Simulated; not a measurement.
A plane-wave DFT run (scalar-relativistic PAW potentials unless the input names others): input and command.

```yaml
crystal:
  lattice:
    - [0.0, 1.964776, 1.964776]
    - [1.964776, 0.0, 1.964776]
    - [1.964776, 1.964776, 0.0]
  atoms:
    - { symbol: Zn, position: [0.0, 0.0, 0.0] }
basis:
  ecutwfc: 420
kpoints:
  mp_grid: { grid: [18, 18, 18] }
hamiltonian:
  xc: pbe
scf:
  occupations: { method: gaussian, width: 0.1 }
  max_iter: 50
output:
  forces: true
  eigenvalues: true
  stress: true
total_charge: 10
```

```bash
dft run input.yaml --threads 1 --pin off --max-ram 2560MiB --backend cpu --events-out ev --progress --plain --runs-dir out
```

Abridged log:
```
Pseudopotentials: kind: paw
Pseudopotential: Zn, paw, valence charge 12, recommended cutoff 420 eV (normal)
Functional definition: PBE
Crystal: 1 atom, lattice volume = 15.169 Å³
Basis set: ecut = 420 eV, 307 PW (Γ), exchange–correlation on 40×40×40 points (8 copies of the dense FFT grid, shifted against one another)
Bands: 5, of which v1, the nominal top of the filled ones, is band 1 counted from 1 (0 counted from 0)
Symmetry: 48 space group operations
Space group: Fm-3m (ITA 225), of the structure as read, at distance tolerance 2.5e-5 Å
k-points: 195 of 5832
Initial density: superposition of atomic densities (neutral atoms scaled as one to the charged cell's electrons: chi_scale 0, normalization atom), corrected by the library's trained network
Initial wavefunctions: pseudopotential atomic-orbital guess
Functional: x = pbe(κ = 0.804, μ = 0.21951497), c = pbe(β = 0.06672455)
SCF iter   1: F=—  HF=-2927.068276 eV  |F-HF|=—  |Δ(HF+E_count)|=         —  Δρ=1.91e-1  dr2=2.84e0  ethr=1.77e-3  ⟨swp⟩=7.3  Hψ=34381  notcnv=0
automatic band count: the SCF goes on with 9 bands, as 5 were too few: the levels above may hold too much charge
SCF iter   2: F=—  HF=-2989.323851 eV  |F-HF|=—  |Δ(HF+E_count)|=    6.23e1  Δρ=1.05e-1  dr2=8.34e-1  ethr=1.77e-3  ⟨swp⟩=6.4  Hψ=8314  notcnv=0
SCF iter   3: F=—  HF=-3036.605295 eV  |F-HF|=—  |Δ(HF+E_count)|=    4.73e1  Δρ=3.75e-3  dr2=3.42e-4  ethr=1.77e-3  ⟨swp⟩=6.1  Hψ=8379  notcnv=0
SCF iter   4: F=—  HF=-3036.622935 eV  |F-HF|=—  |Δ(HF+E_count)|=   1.76e-2  Δρ=1.82e-3  dr2=6.79e-5  ethr=1.71e-5  ⟨swp⟩=2.0  Hψ=4981  notcnv=0
SCF iter   5: F=—  HF=-3036.625052 eV  |F-HF|=—  |Δ(HF+E_count)|=   2.12e-3  Δρ=2.45e-3  dr2=1.05e-4  ethr=3.40e-6  ⟨swp⟩=2.1  Hψ=2817  notcnv=0  recentre
SCF iter   6: F=—  HF=-3036.622282 eV  |F-HF|=—  |Δ(HF+E_count)|=   2.77e-3  Δρ=1.33e-4  dr2=3.31e-7  ethr=3.40e-6  ⟨swp⟩=1.7  Hψ=2576  notcnv=0
SCF iter   7: F=—  HF=-3036.622255 eV  |F-HF|=—  |Δ(HF+E_count)|=   2.77e-5  Δρ=1.54e-5  dr2=7.85e-9  ethr=5.00e-9  ⟨swp⟩=7.5  Hψ=14356  notcnv=0
SCF iter   8: F=-3036.622255 eV  HF=-3036.622255 eV  |F-HF|=1.31e-10  |Δ(HF+E_count)|=   7.72e-8  Δρ=4.19e-7  dr2=4.23e-12  ethr=3.93e-10  ⟨swp⟩=3.7  Hψ=7046  notcnv=0
SCF 1 converged in 8 iterations: F = -3036.622255 eV  dr2 = 4.23e-12
Following the negative reading down, search 1: the free energy F (with its fill's electron-count term) along its direction. At the converged state itself: F - F(close) = +2.819e-11 eV
  point 1 (+, 4.0e-4 eV away): F - F(close) = -5.259e-5 eV
  point 2 (+, 1.6e-3 eV away): F - F(close) = -2.069e-4 eV
  point 3 (+, 6.4e-3 eV away): F - F(close) = -7.991e-4 eV
  point 4 (+, 2.6e-2 eV away): F - F(close) = -2.949e-3 eV
  point 5 (+, 1.0e-1 eV away): F - F(close) = -9.636e-3 eV
  point 6 (+, 4.1e-1 eV away): F - F(close) = -2.175e-2 eV
  point 7 (+, 1.6e0 eV away): F - F(close) = -2.247e-2 eV
  point 8 (+, 6.6e0 eV away): F - F(close) = -1.635e-2 eV
  point 9 (-, 1.0e-1 eV away): F - F(close) = -1.440e-2 eV
  point 10 (-, 4.1e-1 eV away): F - F(close) = -3.685e-2 eV
  point 11 (-, 1.6e0 eV away): F - F(close) = -3.797e-2 eV
  point 12 (-, 6.6e0 eV away): F - F(close) = -3.364e-2 eV
Bands: 9, of which v1, the nominal top of the filled ones, is band 1 counted from 1 (0 counted from 0)
Initial density: handed on by an earlier stage of this run
Initial wavefunctions: those handed on with the density
SCF iter   1: F=—  HF=-3036.661799 eV  |F-HF|=—  |Δ(HF+E_count)|=         —  Δρ=4.64e-4  dr2=3.77e-6  ethr=1.84e-7  ⟨swp⟩=1.8  Hψ=18654  notcnv=0
SCF iter   2: F=—  HF=-3036.661910 eV  |F-HF|=—  |Δ(HF+E_count)|=   1.12e-4  Δρ=5.39e-5  dr2=5.10e-8  ethr=5.00e-9  ⟨swp⟩=4.6  Hψ=9027  notcnv=0
SCF iter   3: F=-3036.661912 eV  HF=-3036.661912 eV  |F-HF|=9.46e-11  |Δ(HF+E_count)|=   1.54e-6  Δρ=4.80e-7  dr2=4.10e-12  ethr=2.55e-9  ⟨swp⟩=3.9  Hψ=6570  notcnv=0
SCF 2 converged in 3 iterations: F = -3036.661912 eV  dr2 = 4.10e-12
The result is that of the SCF that stage 1 started: 0.040 eV lower in free energy than the state whose close was followed first; 8 iterations were spent on what was left
SCF converged after 3 iterations
Free energy (F): -3036.661912 eV
Harris-Foulkes:  -3036.661912 eV  (|F-HF|=9.46e-11)
Internal energy: -3036.543615 eV  (E = F + TS)
E sigma→0 (E₀):  -3036.602763 eV
Entropy (-TS):   -0.118297 eV (-118.297 meV/atom)
Fermi energy:    -105.995313 eV
--- Forces (eV/Å), atoms counted from 1 ---
  atom   1  Zn     0.00000000     0.00000000     0.00000000
--- Stress (GPa, compression-positive) ---
    -1398.806995       0.000000       0.000000
        0.000000   -1398.806995       0.000000
        0.000000       0.000000   -1398.806995
  P = ⅓ Tr σ = -1398.8070 GPa (-13988.070 kbar)
```

Question: What should be changed?

Answer: The fault is a net charge on a solid that should be neutral, 10 electrons a cell too few, offset by a uniform background, so that energy and pressure hang on that convention (total_charge: not typed → 10, the first being the value of the sound run). Setting it back cures it. The run converged all the same, with a total energy on another zero, pressure -1398.81 GPa (with the neutralising background of the charged cell), largest force 0.000 eV/Å, no gap on the mesh, so convergence alone doesn't show that an input is right. A reference run from the same start on usual settings converged with pressure -0.06 GPa, largest force 0.000 eV/Å, no gap on the mesh.

The run took 6.6 s on 1 thread of Intel(R) Xeon(R) 6975P-C (Granite Rapids), with other jobs on the host, peak memory 0.37 GiB.